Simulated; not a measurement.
What does this script print? It uses the program's Python interface.

`li3scf6_reaction.py`:
```python
"""Reaction energy of Li3ScF6 from LiF and ScF3, after relaxing atoms and volume at fixed cell shape."""

from collections import Counter

import dft as az
import numpy as np
from pymatgen.analysis.reaction_calculator import ComputedReaction
from pymatgen.entries.computed_entries import ComputedEntry

PHASES = {
    "Li3ScF6 Fm-3m": (
        [(0.0, 3.971899, 3.971899), (3.971899, 0.0, 3.971899), (3.971899, 3.971899, 0.0)],
        [
            ("Li", (0.25, 0.25, 0.25)),
            ("Li", (0.75, 0.75, 0.75)),
            ("Li", (0.5, 0.5, 0.5)),
            ("Sc", (0.0, 0.0, 0.0)),
            ("F", (0.252065, 0.252065, 0.747935)),
            ("F", (0.252065, 0.747935, 0.747935)),
            ("F", (0.747935, 0.747935, 0.252065)),
            ("F", (0.252065, 0.747935, 0.252065)),
            ("F", (0.747935, 0.252065, 0.747935)),
            ("F", (0.747935, 0.252065, 0.252065)),
        ],
    ),
    "LiF Fm-3m": (
        [(0.0, 2.014, 2.014), (2.014, 0.0, 2.014), (2.014, 2.014, 0.0)],
        [
            ("Li", (0.0, 0.0, 0.0)),
            ("F", (0.5, 0.5, 0.5)),
        ],
    ),
    "ScF3 R-3c": (
        [(2.622225, 1.513942, 4.703074), (-2.622225, 1.513942, 4.703074), (0.0, -3.027884, 4.703074)],
        [
            ("Sc", (0.0, 0.0, 0.0)),
            ("Sc", (0.5, 0.5, 0.5)),
            ("F", (0.8523, 0.25, 0.6477)),
            ("F", (0.6477, 0.8523, 0.25)),
            ("F", (0.25, 0.6477, 0.8523)),
            ("F", (0.1477, 0.75, 0.3523)),
            ("F", (0.3523, 0.1477, 0.75)),
            ("F", (0.75, 0.3523, 0.1477)),
        ],
    ),
}


def build(vectors, sites):
    crystal = az.Crystal(lattice=az.Lattice.of(vectors))
    for symbol, position in sites:
        crystal = crystal.atom(symbol, position)
    return crystal


def ground_state(name, crystal):
    calc = (
        crystal.calculation()
        .functional("pbesol")
        .scf(tolerance=1e-10)
        .basis(450)
        .kpoints(spacing=0.3)
        .occupations("fermi_dirac", width=0.01)
        .stress()
    )
    calc = calc.relax(force_tolerance=0.02, max_steps=60, fix_cell=["shape"])
    return calc.run(threads=1)


def counts(outcome):
    return Counter(site.symbol for site in outcome.lattice.sites)


def volume_per_atom(outcome):
    return abs(np.linalg.det(outcome.lattice.cell_ang)) / len(outcome.lattice.sites)

phases = {name: build(*cell) for name, cell in PHASES.items()}

done = {}
for name, crystal in phases.items():
    done[name] = ground_state(name, crystal)
    print(f"{name}: {done[name].report['energy_sigma0_ev']:.4f} eV, {len(done[name].lattice.sites)} atoms")

entry = {name: ComputedEntry(dict(counts(o)), o.report["energy_sigma0_ev"]) for name, o in done.items()}
reaction = ComputedReaction([entry["LiF Fm-3m"], entry["ScF3 R-3c"]], [entry["Li3ScF6 Fm-3m"]])
reaction.normalize_to(entry["Li3ScF6 Fm-3m"].composition.reduced_composition)
print(reaction)
print("energy per formula unit of the product:", round(reaction.calculated_reaction_energy, 4), "eV")
for name, o in done.items():
    print(f"  {name:18s} {volume_per_atom(o):7.3f} A^3/atom")
```

```console
$ python li3scf6_reaction.py
Li3ScF6 Fm-3m: -7537.5189 eV, 10 atoms
LiF Fm-3m: -1006.5610 eV, 2 atoms
ScF3 R-3c: -9040.3462 eV, 8 atoms
3 LiF + ScF3 -> Li3ScF6
energy per formula unit of the product: 2.3373 eV
  Li3ScF6 Fm-3m       11.964 A^3/atom
  LiF Fm-3m            8.048 A^3/atom
  ScF3 R-3c           15.120 A^3/atom
```

Caveats:
- Total energies depend on the potentials; only differences at equal settings carry meaning.
- No spin polarisation was allowed.
- Atoms and volume are relaxed with the cell's shape held, which in cells of lower than cubic symmetry can hide stresses and shift volumes.
- The cells come from databases of deposited and of computed structures, and not all need be stable phases.
- The reactants and the product are the structures named, not necessarily the lowest of each compound, so sign and change of volume hang on that choice. A semilocal functional's error on such energies is often 0.05 to 0.1 eV an atom, and 0.1 to 0.3 eV against gases such as O2 or F2.
- It ran for 56 s on 1 thread of Arm Neoverse V2 (shared host), peak memory 0.64 GiB.
